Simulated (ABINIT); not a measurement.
The system is AlAs.

```xyz
2
Lattice="0.0000 2.8304 2.8304 2.8304 0.0000 2.8304 2.8304 2.8304 0.0000" Properties=species:S:1:pos:R:3 pbc="T T T"
As    4.2456    4.2456    4.2456
Al    0.0000    0.0000    0.0000
```

Base run:

| Quantity | Value |
| --- | --- |
| Program | ABINIT 10.8.3 (patched build) |
| Functional | BLYP |
| Potentials or basis | JTH PAW PBE v2.0 |
| Cutoff | 490 eV |
| k mesh | 8 × 8 × 8 |
| Occupations | fermi-dirac, width 0.05 eV |
| Spin | no spin polarisation |

Its results: band gap on the k mesh 1.71 eV, indirect (least direct gap 2.07 eV); pressure 4.8 GPa.

Question: The run is repeated on the same cell with these changes: functional from BLYP to LDA. What comes out?

Answer: Band gap on the k mesh 1.35 eV, indirect (least direct gap 1.84 eV); pressure -0.9 GPa.

LDA binds more tightly than BLYP, so the same cell stands under less pressure.

Caveats: the PAW data sets were made with another functional, which shifts forces and pressure a little.

Wall times with 2 atoms in the input: LDA band structure, 46 s; BLYP band structure, 49 s. They ran on one thread of Arm Neoverse V1. Launch command: `abinit run.abi > log 2>&1`. Each time covers all that its run computed. The hosts were shared with other jobs.
